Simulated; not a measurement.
Phonons of Ir2P

Computed with an electronic-structure code (plane waves, PAW, 500 eV cutoff): r²SCAN, scalar-relativistic, no spin polarisation, Gaussian smearing of 0.15 eV. The datasets are the program's generated set soft_2.

```yaml
crystal:
  lattice:
    - [0.00000, 2.77395, 2.77395]
    - [2.77395, 0.00000, 2.77395]
    - [2.77395, 2.77395, 0.00000]
  atoms:
    - { symbol: P, position: [0.00000, 0.00000, 0.00000] }
    - { symbol: Ir, position: [0.25000, 0.25000, 0.25000] }
    - { symbol: Ir, position: [0.75000, 0.75000, 0.75000] }
```

The chain of runs began from a cell as deposited in COD, expanded in volume.

Force constants come from finite displacements in a 2×2×2 supercell (the unit cell's 10×10×10 k-mesh, folded to it); the long-range dipole term is not included. Points in reciprocal vectors of this cell: Γ = (0.000, 0.000, 0.000), X = (0.500, 0.000, 0.500), U = (0.625, 0.250, 0.625), K = (0.375, 0.375, 0.750), L = (0.500, 0.500, 0.500), W = (0.500, 0.250, 0.750).

**Question.** Is the structure dynamically stable along this path, and where does the spectrum end?

**Answer.** Yes: no branch is imaginary beyond numerical noise. The highest frequency is 435 cm⁻¹, at X. Points that don't fit the supercell are interpolated.

Frequencies at the named points (cm⁻¹, imaginary ones negative):
```tsv
point	ω (cm⁻¹)
Γ	0 0 0 188 188 188 323 323 323
X	49 79 79 159 159 206 328 328 435
U	57 102 104 152 166 205 326 349 403
K	57 102 104 152 166 205 326 349 403
L	133 133 141 141 141 172 318 318 392
W	49 86 139 139 165 207 324 379 379
```

**Question.** What does the harmonic approximation give for the vibrational free energy, entropy and heat capacity?

**Answer.** Zero-point energy 38.2 meV/atom.
| T (K) | F_vib (meV/atom) | S (J/K per mole of atoms) | C_V (J/K per mole of atoms) |
| --- | --- | --- | --- |
| 100 | 34.5 | 9.7 | 13.6 |
| 200 | 17.9 | 21.6 | 20.4 |
| 300 | -9.3 | 30.4 | 22.6 |
| 400 | -44.4 | 37.1 | 23.6 |
| 500 | -85.6 | 42.4 | 24.1 |
| 600 | -131.9 | 46.8 | 24.3 |
| 700 | -182.4 | 50.6 | 24.5 |
| 800 | -236.5 | 53.8 | 24.6 |
| 900 | -293.8 | 56.7 | 24.7 |
| 1000 | -354.0 | 59.3 | 24.7 |

The highest mode, 435 cm⁻¹, is worth 630 K. At 300 K the heat capacity has reached 91 % of the classical limit 3R = 24.9 J/K per mole of atoms.

The crystal is a metal or nearly so; low and unstable modes depend on mesh and smearing.

It ran for 77 s on 4 threads of Intel(R) Xeon(R) 6975P-C (Granite Rapids), on a shared host, peak memory 4 GiB.

For elements this heavy, spin–orbit coupling would shift levels and gaps; it isn't included here.
